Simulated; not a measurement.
## CaCl$_{2}$ (Pnnm) under several functionals

Plane-wave DFT with scalar-relativistic PAW potentials. The same structure was relaxed (cell and atoms, symmetry kept) in separate runs at each level. No spin polarisation.

Q: How do the levels LDA, PBE, PBEsol, r2SCAN compare?

A:
```csv
level,cutoff (eV),k mesh,V (Å³/atom),a (Å),b (Å),c (Å),gap (eV)
LDA,420,4×4×6,25.624,6.023,6.307,4.047,5.18
PBEsol,420,4×4×6,27.347,6.195,6.422,4.124,5.36
r2SCAN,500,4×4×6,28.079,6.251,6.490,4.153,6.02
PBE,420,4×4×6,29.133,6.428,6.483,4.195,5.33
```

The usual order of volumes, LDA < PBEsol < PBE, holds here (25.624, 27.347, 29.133 Å³/atom). As a rule LDA overbinds; PBEsol, built on the gradient expansion of slowly varying densities, lies between LDA and PBE; PBE's stronger gradient term for exchange weakens bonds. r2SCAN lies 3.6 % under PBE in volume. Each gap belongs to its own cell, so it mixes the functional's effect with that of the volume; gaps are the least found on the k mesh or on a band path.

Run times: 4 timed runs behind this (inputs of 6 atoms) took 22 s to 2.9 min of wall time each, on one thread of Arm Neoverse V1 or Arm Neoverse V2 (where recorded). Some hosts were shared with other jobs. The program was a development build.
